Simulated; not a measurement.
Ti2Te2P: the effect of Hubbard term

The system is Ti2Te2P.

```xyz
5
Lattice="1.8252 1.0538 9.9445 -1.8252 1.0538 9.9445 0.0000 -2.1075 9.9445" Properties=species:S:1:pos:R:3 pbc="T T T"
Te    0.0000    0.0000   23.0238
Te    0.0000    0.0000    6.8095
Ti    0.0000    0.0000   11.2722
Ti    0.0000    0.0000   18.5612
P     0.0000    0.0000    0.0000
```

The cell is a database's computed one.

Alike in all runs:

| Item | Value |
| --- | --- |
| Program | unnamed code |
| Task | single point |
| Functional | PBEsol |
| Potentials or basis | built-in PAW |
| Cutoff | 420 eV (not typed: the program's choice for these potentials) |
| k mesh | 6 × 6 × 6 |
| Occupations | fermi-dirac, width 0.05 eV |
| Spin | no spin polarisation |
| Hubbard projectors | ortho-atomic (the default) |
| Double counting | fll (the default) |

Task: One run gave: pressure -3.1 GPa; largest force 0.19 eV/Å. Which Hubbard term did it use?
A. Ti d U = 8 eV
B. Ti d U = 2 eV
C. Ti d U = 3 eV
D. Ti d U = 5 eV
E. none

Result: E.

```tsv
Hubbard term	pressure (GPa)	largest force (eV/Å)
none	-3.1	0.19
Ti d U = 2 eV	-1.7	0.05
Ti d U = 3 eV	-0.9	0.03
Ti d U = 4 eV	-0.1	0.12
Ti d U = 5 eV	0.8	0.21
Ti d U = 6 eV	1.9	0.31
Ti d U = 8 eV	10.6	1.30
```

Caveats: the PAW data sets come from PBE, with cores solved anew for the run's functional, which leaves a small shift of forces and pressure; U without spin polarisation on a metal has little footing (some runs); the U is typed as a test and isn't derived for this compound (some runs); forces of over 1 eV/Å show positions far from the minimum, so gaps and moduli don't describe the material at rest (some runs).

Wall-clock times with 5 atoms in the input: PBEsol single point, 6.7 s; PBEsol+U single point (6 runs), 8.7 to 14 s each. They ran on 2 threads of Arm Neoverse V1. Launch command: `dft run input.yaml --threads 2 --pin off --max-ram 5632MiB --backend cpu --events-out ev --progress --plain --runs-dir out`. The times give a sense of scale, and aren't a controlled comparison. The hosts were shared, and the program was a development build.
